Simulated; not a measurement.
Write a Python script for the program through its Python package that makes a relaxation of cell and ions of GaAs, space group P6_3mc. Use: PBE, PAW, cutoff 420 eV, 6×6×4 k-points, fixed occupations.

`gaas.vasp`
```text
GaAs
1.0
   3.99359044    0.00000000    0.00000000
  -1.99679522    3.45855078    0.00000000
   0.00000000    0.00000000    6.58610919
Ga As
2 2
Direct
   0.33333333    0.66666667    0.99998410
   0.66666667    0.33333333    0.49998410
   0.33333333    0.66666667    0.37401590
   0.66666667    0.33333333    0.87401590
```

The script, `vcrelax_gaas.py`:
```python
import dft as az
from ase import Atoms
from ase.io import read
from ase.io import write
import matplotlib.pyplot as plt
import numpy as np

KGRID = (6, 6, 4)
ECUT = 420
OCCUPATIONS = 'fixed'
FORCE_TOL = 0.03

def edges_and_angles(cell):
    cell = np.asarray(cell)
    a, b, c = np.linalg.norm(cell, axis=1)
    cosines = cell[1] @ cell[2] / (b * c), cell[0] @ cell[2] / (a * c), cell[0] @ cell[1] / (a * b)
    return (a, b, c, *np.degrees(np.arccos(cosines)))

atoms = read('gaas.vasp', format='vasp')
xtal = az.Crystal.from_ase(atoms)

base = (
    xtal.calculation()
    .kpoints(*KGRID)
    .basis(ECUT)
    .functional(az.Functional.PBE)
    .occupations(OCCUPATIONS)
    .relax(force_tolerance=FORCE_TOL, max_steps=30, cell=True, stress_tolerance=0.01)
    .band_table()
)
steps = []


def collect(event):
    if event['event'] == 'relax_step':
        steps.append(event['data'])


res = base.session().plan().execute(on_event=collect)
summary = res.report
for s in steps:
    flag = '' if s['accepted'] else '  (rejected)'
    print('step %2d  E = %.5f eV  largest force component = %.4f eV/A%s' % (s['step'], s['lagrangian_ev'], s['allowed_force_max_ev_ang'], flag))

first, last = steps[0], steps[-1]
symbols = [site.symbol for site in res.lattice.sites]
print(f'energy gained {first["lagrangian_ev"] - last["lagrangian_ev"]:.4f} eV in {len(steps) - 1} steps')
for label, vectors in (('before', first['cell_ang']), ('after', res.lattice.cell_ang)):
    print(label, 'a b c (A) {:.4f} {:.4f} {:.4f}  angles {:.2f} {:.2f} {:.2f}'.format(*edges_and_angles(vectors)), f' V = {abs(np.linalg.det(vectors)):.3f} A^3')
print('final stress xx yy zz (GPa, compression positive):', np.round(np.diag(summary['stress_gpa']), 3) + 0.0)

relaxed = Atoms(symbols, positions=[site.position_ang for site in res.lattice.sites], cell=res.lattice.cell_ang, pbc=True)
write('relaxed.extxyz', relaxed, format='extxyz')

fig, (top, bottom) = plt.subplots(2, 1, sharex=True, figsize=(4.5, 4))
top.plot([s['lagrangian_ev'] - last['lagrangian_ev'] for s in steps], 'o-')
top.set_ylabel('E - E(final) (eV)')
bottom.semilogy([max(s['allowed_force_max_ev_ang'], 1e-6) for s in steps], 's-')
bottom.set(xlabel='step', ylabel='largest force (eV/A)')
fig.tight_layout()
fig.savefig('relax.png', dpi=100)

print('relaxed fractional positions')
for site in res.lattice.sites:
    print(f'  {site.symbol:2s}', ' '.join(f'{v % 1:8.5f}' for v in np.round(site.position_frac, 5)))

n_atoms = len(summary['lattice']['sites'])
print('F =', round(summary['free_energy_ev'], 4), 'eV for', n_atoms, 'atoms')
print('E(sigma -> 0) =', round(summary['energy_sigma0_ev'], 4), 'eV, TS =', round(summary['entropy_ts_ev'], 5), 'eV')
print('closed by', summary['closed_by'], 'after', summary['n_iterations'], 'iterations')

edges = summary.get('band_edges_ev')
if edges:
    print(f'band edges on the mesh: {edges[0]:.3f} and {edges[1]:.3f} eV, gap {edges[1] - edges[0]:.3f} eV')
else:
    print('no band edges reported (a metal, or a gap too narrow for this smearing); Fermi level', round(summary['fermi_energy_ev'], 3), 'eV')
```

`python vcrelax_gaas.py` gives:
```text
step  1  E = -17279.61743 eV  largest force component = 0.0146 eV/A
step  2  E = -17279.64730 eV  largest force component = 0.0102 eV/A
step  3  E = -17279.64804 eV  largest force component = 0.0029 eV/A
step  4  E = -17279.64804 eV  largest force component = 0.0019 eV/A
step  5  E = -17279.64804 eV  largest force component = 0.0001 eV/A
step  6  E = -17279.64888 eV  largest force component = 0.0000 eV/A
energy gained 0.0315 eV in 5 steps
before a b c (A) 3.9936 3.9936 6.5861  angles 90.00 90.00 120.00  V = 90.968 A^3
after a b c (A) 4.0513 4.0513 6.6673  angles 90.00 90.00 120.00  V = 94.770 A^3
final stress xx yy zz (GPa, compression positive): [0. 0. 0.]
relaxed fractional positions
  Ga  0.33333  0.66667  0.99986
  Ga  0.66667  0.33333  0.49986
  As  0.33333  0.66667  0.37414
  As  0.66667  0.33333  0.87414
F = -17279.6489 eV for 4 atoms
E(sigma -> 0) = -17279.6489 eV, TS = 0.0 eV
closed by deck_thresholds after 9 iterations
band edges on the mesh: 7.642 and 7.818 eV, gap 0.176 eV
```

File `relaxed.extxyz` afterwards:
```text
4
Lattice="4.051309137410454 9.118732878000045e-34 5.936112875213009e-18 -2.025654568705227 3.5085366315814746 -2.9680564376065062e-18 9.789658731939303e-18 7.521006119751842e-34 6.667276071027503" Properties=species:S:1:pos:R:3 pbc="T T T"
Ga       0.00000000       2.33902442       6.66632308
Ga       2.02565457       1.16951221       3.33268504
As       0.00000000       2.33902442       2.49451424
As       2.02565457       1.16951221       5.82815228
```

What to keep in mind:
- Total energies depend on the potentials; only differences at equal settings carry meaning. A total without «per atom» is that of the cell as typed.
- Semilocal gaps usually lie well under measured ones.
- Under fixed occupations the level called the Fermi level is the highest filled one on the SCF mesh; off the mesh a filled band can lie a little above it.
- Energies along a relaxation are free energies. Rows at an unchanged volume are solved on a plane-wave basis chosen afresh for that cell, so the energy jumps there and such rows are no steps of the walk.
- This cell is a computed structure, which may not be the phase found in nature.
- Gaps and levels are Kohn-Sham values on a finite set of k-points, without spin-orbit coupling.
- Timing: 65 s on 1 thread of Arm Neoverse N1, on a shared host, peak memory 0.51 GiB.
